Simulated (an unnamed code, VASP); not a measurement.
# Si12ClO23 (Cl_O): VASP beside the unnamed code, part 2 of 2

One calculation is typed for both programs; each brings its own data sets. How far apart do they land? The cell is taken from a series of runs on this material, whose earlier steps may have relaxed, scaled, displaced or heated it; both programs get it as it stands.

VASP 6.6.1 and the unnamed code.

So far: Starting point; the unnamed code: single point, PBE0.

**3. VASP: single point, PBE0**

Level of this step: PBE0, spin-polarised from a ferromagnetic start; plane waves and PAW (Si, O, Cl) (VASP).

The same cell, functional and mesh now go to VASP, with its own data sets.

Lines of VASP's logs that name or quote its potential files are left out.

The run reads the wave functions of an earlier VASP run, which isn't shown here.

INCAR

```
SYSTEM = Si12ClO23
PREC = Accurate
ENCUT = 520
EDIFF = 1E-06
NELM = 100
ISMEAR = 0
SIGMA = 0.01
LREAL = Auto
ALGO = Normal
LHFCALC = .TRUE.
AEXX = 0.25
GGA = PE
LASPH = .TRUE.
NBANDS = 121
ISPIN = 2
MAGMOM = 0 0 0 0 0.02 0 0 0.02 0 0 0 0 0.02 0 0.01 0 0.01 0.02 0 0.02 0 0 0.01 0.01 0 0 0.02 0 0.01 0.01 0 0.01 0.01 0.01 0.01 0.04
PRECFOCK = Fast
LORBIT = 11
LWAVE = .FALSE.
LCHARG = .FALSE.
ISIF = 2
NUPDOWN = 1
```

POSCAR

```
Si12ClO23
1.0
   -2.4341887804      4.2161386429      5.3668988617
    4.8683775608      0.0000000000      5.3668988617
    4.8683775608      8.4322772858      0.0000000000
Si O Cl
12 23 1
Direct
    0.9860360299      0.9954579816      0.2700577361
    0.5026083910      0.5112769820      0.0126389468
    0.0706469534      0.5916340929      0.2024273160
    0.5527031066      0.0927251885      0.4563760570
    0.4040536798      0.9475527276      0.2637385171
    0.9357192665      0.3926749225      0.0334644422
    0.0024989175      0.9972073809      0.7725543003
    0.5039261686      0.4572087398      0.5550613828
    0.0703104019      0.5997367346      0.7039103213
    0.5603408383      0.1292610184      0.9283680720
    0.4323468144      0.9073275336      0.7811088318
    0.9496784529      0.3908858157      0.5382599736
    0.4401745696      0.3009811495      0.5064225303
    0.9542519122      0.8116293831      0.2307726850
    0.1795620688      0.9181848318      0.3411857397
    0.6957106895      0.4123974892      0.0817301677
    0.0217492874      0.4203043475      0.3584647894
    0.4784755525      0.9732277989      0.0860319533
    0.0376470223      0.1694736424      0.1184248092
    0.4599563440      0.0950097654      0.3258708827
    0.9865665689      0.5612535459      0.0799931139
    0.3097445663      0.5781143614      0.1439045713
    0.7908887312      0.0802658050      0.3922118189
    0.4589434204      0.3535542574      0.9499828775
    0.9590460814      0.8184063019      0.7332514564
    0.1937711433      0.9161402372      0.8442398638
    0.7073300407      0.4038877350      0.6046639279
    0.0252434642      0.4216029599      0.8543087282
    0.5102392005      0.9100904259      0.6037606060
    0.0582043120      0.1682990536      0.6184590216
    0.5513477732      0.7014052862      0.8738559861
    0.4840293970      0.0987855964      0.8007105882
    0.9979338757      0.5687067422      0.5755774902
    0.3126793047      0.5867572574      0.6496329933
    0.8025685375      0.0864336472      0.8901132762
    0.5904220730      0.6463534208      0.3254749065
```

KPOINTS

```
Automatic mesh
0
Gamma
1 1 1
0 0 0
```

The projector-augmented-wave data sets are Si, O and Cl (PBE family, release 64).

Started as:

```
> export OMP_NUM_THREADS=4
> mpirun -np 1 vasp_gam
```

Numbers of over 12 decimals in the logs are rounded to 6 here.

What it wrote:

```text
[banner, memory and clock lines left out]
running    1 mpi-ranks, on    1 nodes
[...]
Offloading initialized ...    1 GPUs detected
[...]
LDA part: xc-table for (Slater+PW92), standard interpolation
 found WAVECAR, reading the header
 POSCAR, INCAR and KPOINTS ok, starting setup
[...]
reading WAVECAR
 the WAVECAR file was read successfully
 initial charge from wavefunction
 entering main loop
       N       E                     dE             d eps       ncg     rms          rms(c)
DAV:   1    -0.358038659918E+03   -0.35804E+03   -0.52879E+00   560   0.853E+00    0.107E+01
DAV:   2    -0.358101183791E+03   -0.62524E-01   -0.27312E-01   568   0.155E+00    0.794E+00
DAV:   3    -0.358084009456E+03    0.17174E-01   -0.19574E-02   568   0.427E-01    0.481E+00
DAV:   4    -0.358079986119E+03    0.40233E-02   -0.10858E-02   560   0.268E-01    0.276E+00
[...]
DAV:   9    -0.358078609311E+03    0.15355E-04   -0.16834E-05   552   0.192E-02    0.168E-01
DAV:  10    -0.358078604778E+03    0.45327E-05   -0.75534E-06   528   0.109E-02    0.951E-02
DAV:  11    -0.358078604061E+03    0.71718E-06   -0.45823E-06   376   0.671E-03
   1 F= -.35807860E+03 E0= -.35807860E+03  d E =-.271054E-22  mag=     1.0000
```

From OUTCAR (step 3):

```text
  Total       10.3577541     12.8686401     12.8152345     -2.5170722     -1.5912380      2.0385247
  in kB       37.6611553     46.7908248     46.5966401     -9.1521625     -5.7857968      7.4121469
  external PRESSURE =      43.6828734 kB  Pullay stress =       0.0000000 kB

 POSITION                                       TOTAL-FORCE (eV/Angst)
 -----------------------------------------------------------------------------------
      3.76081      6.43447     10.63448         0.024175      0.055568     -0.024617
      1.32718      2.22564      5.44142         0.016542      0.032803      0.017323
      3.69382      2.00478      3.55440         0.033781      0.019848     -0.001593
      1.32785      6.17856      3.46395         0.059806     -0.100377      0.041271
      4.91348      3.92746      7.25393        -0.105637      0.079179      0.070792
     -0.20311      4.22730      7.12936        -0.000754      0.020014     -0.026639
      8.60979      6.52493      5.36532         0.012253     -0.017621      0.007671
      3.70146      6.80505      5.15831        -0.146839     -0.092266      0.107712
      6.17550      6.23201      3.59608        -0.021078     -0.018394      0.032853
      3.78496     10.19073      3.70102         0.030154      0.048741     -0.088537
      7.16753      8.40936      7.18990        -0.036388     -0.005992      0.023999
      2.21174      8.54273      7.19467         0.008791     -0.038146     -0.058625
      2.85928      6.12613      3.97771         0.015458      0.037966     -0.069460
      2.75198      5.96920      9.47731        -0.017910      0.007690      0.044574
[...]
-----------------------------------------------------------------------------------
    total drift:                                0.014195     -0.035749      0.018376

  FREE ENERGIE OF THE ION-ELECTRON SYSTEM (eV)
  ---------------------------------------------------
  free  energy   TOTEN  =      -358.0786040609 eV

  energy  without entropy=     -358.0786040609  energy(sigma->0) =     -358.07860406

 magnetization (x)
# of ion       s       p       d       tot
------------------------------------------
    1        0.007   0.001   0.000   0.007
    2        0.005   0.000   0.000   0.005
    3        0.005   0.000   0.000   0.005
    4        0.010   0.001   0.000   0.011
    5        0.044   0.012   0.000   0.056
    6        0.004   0.000   0.000   0.004
    7        0.004   0.000   0.000   0.005
    8        0.035   0.007   0.000   0.042
    9        0.006   0.000   0.000   0.006
   10        0.008   0.001   0.000   0.009
   11        0.006   0.000   0.000   0.006
   12        0.007   0.000   0.000   0.008
   13        0.014   0.002   0.000   0.016
[...]
--------------------------------------------------
tot          0.359   0.003   0.000   0.363

[... 3 further parts left out ...]
[key lines of the parts left out:]
E-fermi :  -0.2123
```

The run ends at a pressure of 4.37 GPa, with forces up to 0.20 eV/Å.

**4. Side by side**

Known differences besides the potentials themselves: exact exchange at q = 0 is treated differently, which shows on coarse meshes; VASP keeps PBE cores, the unnamed code makes them for the functional; fixed occupations in the unnamed code, narrow Gaussian smearing in VASP; the cutoff is 420 eV in the unnamed code and 520 eV in VASP (PREC = Accurate, projectors in real space); VASP takes a coarser grid for exact exchange (PRECFOCK = Fast); site moments are counted in spheres of each program's own size. Total energies have different zeros and are not compared.

Both answers:

```
                             quantity  unnamed  VASP  difference
total moment, fixed by the input (μB)    1.00  1.00        0.00
                   moment on Si5 (μB)    0.02  0.06       -0.03
```

Forces on 7 of the 36 atoms, those with the largest forces and the largest differences (eV/Å; atoms numbered as in POSCAR):

```
atom        unnamed x, y, z           VASP x, y, z
 Si4   0.059, -0.080, 0.038   0.060, -0.100, 0.041
 Si5   -0.054, 0.028, 0.097   -0.106, 0.079, 0.071
 Si8  -0.177, -0.071, 0.068  -0.147, -0.092, 0.108
Si10   0.024, 0.060, -0.088   0.030, 0.049, -0.089
 O18   0.025, -0.150, 0.087   0.009, -0.155, 0.088
 O27    0.036, 0.079, 0.043    0.014, 0.089, 0.058
Cl36   0.068, 0.116, -0.139   0.091, 0.105, -0.136
```

The forces differ by 13 meV/Å r.m.s., which is 26.2 % of the r.m.s. force of 0.048 eV/Å (both taken over all components).

**5. Outcome**

| Property | Result |
| --- | --- |
| r.m.s. force difference (single point, PBE0) | 13 meV/Å |

**Reading.** The r.m.s. force difference is 13 meV/Å (single point, PBE0), at about the 12 meV/Å picked in this series as the mark of a large difference. What causes the difference of the single point, PBE0 pair stays open here. How closely two codes agree says nothing of how well the functional describes the real material.

[Lines on the potential files, build, host, timing and source positions are cut from VASP's logs without a mark.]

[Logs are printed without paths, hosts, clocks, repeated set-up lines and the standing remarks that a program may print on its own settings, such as how far it seeks lower states.]

[Hosts, paths, dates, database ids (printed as entryN), source tags and the programs' standing remarks are cut or masked in the printed files.]

[VASP runs that did not converge can be left out without a line of their own.]
